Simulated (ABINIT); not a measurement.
# YN (F-43m) in ABINIT: a series of runs, part 2 of 3

ABINIT 10.8.3 (patched build).

## 3. Single point, RPBE

The input, run.abi:

```
pp_dirpath "./"
pseudos "Y.GGA_PBE-JTH.xml, N.GGA_PBE-JTH.xml"

acell 3*1.0 Angstrom
rprim
     0.0000000000     2.6479930000     2.6479930000
     2.6479930000     0.0000000000     2.6479930000
     2.6479930000     2.6479930000     0.0000000000
ntypat 2
znucl 39 7
natom 2
typat 1 2
xred
     0.0000000000     0.0000000000     0.0000000000
     0.2500000000     0.2500000000     0.2500000000

ecut 31.0
pawecutdg 53.0
pawxcdev 0

kptopt 1
ngkpt 9 9 9
nshiftk 1
shiftk 0.0 0.0 0.0

ixc 15

nband 12
occopt 3
tsmear 0.05 eV

nstep 100
tolvrs 1.0e-9

iomode 3
prtwf 0
prtden 0
prteig 0
prtebands 0
enunit 2
```

Potentials or basis: JTH PAW PBE v2.0.

Command:

```sh
> abinit run.abi > log 2>&1
```

run.abo:

```text
.Version 10.8.3 of ABINIT
 Symmetries : space group F-4 3 m (#216); Bravais cF (face-center cubic)
================================================================================
 Values of the parameters that define the memory need of the present run
     intxc =       0    ionmov =       0      iscf =      17    lmnmax =      18
     lnmax =       6     mgfft =      36  mpssoang =       3    mqgrid =    3001
     natom =       2  nloc_mem =       2    nspden =       1   nspinor =       1
    nsppol =       1      nsym =      24    n1xccc =       1    ntypat =       2
    occopt =       3   xclevel =       2
       mpw =        2081          nfft =       46656          nkpt =          35
 PAW method is used; the additional fine FFT grid is defined by:
   mgfftf=        48    nfftf =    110592
================================================================================
================================================================================

--------------------------------------------------------------------------------
------------- Echo of variables that govern the present computation ------------
--------------------------------------------------------------------------------
 -outvars: echo values of preprocessed input variables --------
            acell      1.8897261259E+00  1.8897261259E+00  1.8897261259E+00 Bohr
              amu      8.89058500E+01  1.40067400E+01
             ecut      3.10000000E+01 Hartree
           enunit           2
              ixc          15
         kptrlatt        9    0    0      0    9    0      0    0    9
          kptrlen      6.36902872E+01
            natom           2
            nband          12
            ngfft          36      36      36
          ngfftdg          48      48      48
             nkpt          35
            nstep         100
             nsym          24
           ntypat           2
           occopt           3
        pawecutdg      5.30000000E+01 Hartree
         pawxcdev           0
           prtden           0
        prtebands           0
           prteig           0
            prtwf           0
            rprim      0.0000000000E+00  2.6479930000E+00  2.6479930000E+00
                       2.6479930000E+00  0.0000000000E+00  2.6479930000E+00
                       2.6479930000E+00  2.6479930000E+00  0.0000000000E+00
          spgroup         216
           tolvrs      1.00000000E-09
           tsmear      1.83746611E-03 Hartree
            typat      1  2
           useylm           1
           xangst      0.0000000000E+00  0.0000000000E+00  0.0000000000E+00
                       1.3239965000E+00  1.3239965000E+00  1.3239965000E+00
            xcart      0.0000000000E+00  0.0000000000E+00  0.0000000000E+00
                       2.5019907767E+00  2.5019907767E+00  2.5019907767E+00
             xred      0.0000000000E+00  0.0000000000E+00  0.0000000000E+00
                       2.5000000000E-01  2.5000000000E-01  2.5000000000E-01
            znucl       39.00000    7.00000

================================================================================

 chkinp: Checking input parameters for consistency.

================================================================================
== DATASET  1 ==================================================================

--- !DatasetInfo
iteration_state: {dtset: 1, }
dimensions: {natom: 2, nkpt: 35, mband: 12, nsppol: 1, nspinor: 1, nspden: 1, mpw: 2081, }
cutoff_energies: {ecut:  31.0, pawecutdg:  53.0, }
electrons: {nelect:   1.60000000E+01, charge:   0.00000000E+00, occopt:   3.00000000E+00, tsmear:   1.83746611E-03, }
meta: {optdriver: 0, ionmov: 0, optcell: 0, iscf: 17, paral_kgb: 0, }
...

 Exchange-correlation functional for the present dataset will be:
  GGA: RPBE functional - ixc=15
[... 96 lines left out ...]
...

 Integrated electronic density in atomic spheres:
 ------------------------------------------------
 Atom  Sphere_radius  Integrated_density
    1        2.22007          8.12982603
    2        1.20497          2.48722470

================================================================================

 ----iterations are completed or convergence reached----

 Mean square residual over all n,k,spin=   23.116E-08; max=  37.842E-06
 reduced coordinates (array xred) for    2 atoms
       0.000000000000      0.000000000000      0.000000000000
       0.250000000000      0.250000000000      0.250000000000
 rms dE/dt=  4.8581E-30; max dE/dt=  0.0000E+00; dE/dt below (all hartree)
    1      -0.000000000000      0.000000000000     -0.000000000000
    2       0.000000000000      0.000000000000      0.000000000000

 cartesian coordinates (angstrom) at end:
    1      0.00000000000000     0.00000000000000     0.00000000000000
    2      1.32399650000000     1.32399650000000     1.32399650000000

 cartesian forces (hartree/bohr) at end:
    1      0.00000000000000     0.00000000000000    -0.00000000000000
    2     -0.00000000000000    -0.00000000000000     0.00000000000000
 frms,max,avg= 4.8542578E-31 8.4078211E-31   0.000E+00  0.000E+00  0.000E+00 h/b

 cartesian forces (eV/Angstrom) at end:
    1      0.00000000000000     0.00000000000000    -0.00000000000000
    2     -0.00000000000000    -0.00000000000000     0.00000000000000
 frms,max,avg= 2.4961597E-29 4.3234754E-29   0.000E+00  0.000E+00  0.000E+00 e/A
 length scales=  1.889726125908  1.889726125908  1.889726125908 bohr
              =  1.000000000000  1.000000000000  1.000000000000 angstroms
 Fermi (or HOMO) energy (hartree) =   0.27706   Average Vxc (hartree)=  -0.35885
 Eigenvalues (hartree) for nkpt=  35  k points:
 kpt#   1, nband= 12, wtk=  0.00137, kpt=  0.0000  0.0000  0.0000 (reduced coord)
  -1.24917   -0.50983   -0.50983   -0.50983   -0.20095    0.18035    0.18035    0.18035
   0.31405    0.43534    0.43534    0.54880
      occupation numbers for kpt#   1
   2.00000    2.00000    2.00000    2.00000    2.00000    2.00000    2.00000    2.00000
   0.00000    0.00000    0.00000    0.00000
 prteigrs : prtvol=0 or 1, do not print more k-points.

 Fermi (or HOMO) energy (eV) =   7.53922   Average Vxc (eV)=  -9.76482
 Eigenvalues (   eV  ) for nkpt=  35  k points:
 kpt#   1, nband= 12, wtk=  0.00137, kpt=  0.0000  0.0000  0.0000 (reduced coord)
 -33.99173  -13.87307  -13.87307  -13.87307   -5.46808    4.90761    4.90761    4.90761
   8.54576   11.84631   11.84631   14.93365
 prteigrs : prtvol=0 or 1, do not print more k-points.

--- !EnergyTerms
iteration_state     : {dtset: 1, }
comment             : Components of total free energy in Hartree
kinetic             :  1.67478791536497E+01
hartree             :  9.75383717798336E+00
xc                  : -1.07528237169975E+01
Ewald energy        : -3.78500006170541E+01
psp_core            :  1.16051856322974E+00
local_psp           : -3.91931537347525E+01
PAW spherical_terms :  1.13607587277761E+01
internal            : -4.87729844461652E+01
'-kT*entropy'       : -8.29074541607984E-13
total_energy        : -4.87729844461660E+01
total_energy_eV     : -1.32718051813385E+03
...

--- !EnergyTermsDC
iteration_state     : {dtset: 1, }
comment             : '"Double-counting" decomposition of free energy'
band_energy         : -4.79593695524874E+00
Ewald energy        : -3.78500006170541E+01
psp_core            :  1.16051856322974E+00
xc_dc               : -9.74262975626530E+00
PAW spherical_terms :  2.45506120610215E+00
internal            : -4.87729875592362E+01
'-kT*entropy'       : -8.29074541607984E-13
total_energy_dc     : -4.87729875592371E+01
total_energy_dc_eV  : -1.32718060284483E+03
...

--- !EnergyTermsWithPAWCore
iteration_state     : {dtset: 1, }
comment             : 'Components of total free energy, including PAW core contributions'
Total energy        : -3.44053359243200E+03
Total energy DC     : -3.44053359554507E+03
Total energy (eV)   : -9.36216884759397E+04
Total energy DC (eV): -9.36216885606507E+04
...

 Cartesian components of stress tensor (hartree/bohr^3)
  sigma(1 1)= -3.87197455E-05  sigma(3 2)=  0.00000000E+00
  sigma(2 2)= -3.87197455E-05  sigma(3 1)=  0.00000000E+00
  sigma(3 3)= -3.87197455E-05  sigma(2 1)=  0.00000000E+00

-Cartesian components of stress tensor (GPa)         [Pressure=  1.1392E+00 GPa]
- sigma(1 1)= -1.13917424E+00  sigma(3 2)=  0.00000000E+00
- sigma(2 2)= -1.13917424E+00  sigma(3 1)=  0.00000000E+00
- sigma(3 3)= -1.13917424E+00  sigma(2 1)=  0.00000000E+00

== END DATASET(S) ==============================================================
================================================================================

 -outvars: echo values of variables after computation  --------
            acell      1.8897261259E+00  1.8897261259E+00  1.8897261259E+00 Bohr
           etotal     -4.8772987559E+01
            fcart      3.5051044625E-47  8.4078210848E-31 -3.5051044625E-47
                      -3.5051044625E-47 -8.4078210848E-31  3.5051044625E-47
            rprim      0.0000000000E+00  2.6479930000E+00  2.6479930000E+00
                       2.6479930000E+00  0.0000000000E+00  2.6479930000E+00
                       2.6479930000E+00  2.6479930000E+00  0.0000000000E+00
           strten     -3.8719745471E-05 -3.8719745471E-05 -3.8719745471E-05
                       0.0000000000E+00  0.0000000000E+00  0.0000000000E+00
           xangst      0.0000000000E+00  0.0000000000E+00  0.0000000000E+00
                       1.3239965000E+00  1.3239965000E+00  1.3239965000E+00
             xred      0.0000000000E+00  0.0000000000E+00  0.0000000000E+00
                       2.5000000000E-01  2.5000000000E-01  2.5000000000E-01
 Calculation completed.
```

It took 30 s on 1 thread of Arm Neoverse V2, shared host; peak memory 0.14 GiB.

What came out:

```
Free energy                                           : -1327.1806 eV
Pressure                                              : 1.1 GPa
Band gap on the k mesh                                : 2.20 eV, indirect (least direct gap 2.41 eV)
Valence electrons inside the program's atomic spheres : Y 8.13; N 2.49
```

Caveat: the PAW data sets were made with another functional, which shifts forces and pressure a little; an odd mesh through Γ misses points on the zone boundary, where band edges often lie.

## 4. Single point, BLYP

run.abi: that of step 3 with these lines changed.

```diff
@@ -25,3 +25,3 @@
 
-ixc 15
+ixc -106131
```

Command:

```sh
> abinit run.abi > log 2>&1
```

Run time: 33 s. Hardware: 1 thread of Arm Neoverse V2, shared host; peak memory 0.14 GiB.

It converged, with:

```yaml
Free_energy: -1328.7844 eV
Pressure: 2.2 GPa
Band_gap_on_the_k_mesh: 2.32 eV, indirect (least direct gap 2.44 eV)
Valence_electrons_inside_the_program's_atomic_spheres: Y 8.13; N 2.51
```

Levels at points of the mesh, in eV from the valence-band top:
```
           k point  band 5  band 6  band 7  band 8  band 9  band 10  band 11  band 12
(0.00, 0.00, 0.00)  -11.69   -1.44   -1.44   -1.44    2.32     5.40     5.40     8.49
```

Caveat: the PAW data sets were made with another functional, which shifts forces and pressure a little; an odd mesh through Γ misses points on the zone boundary, where band edges often lie.

(Part 2 of 3 ends here.)
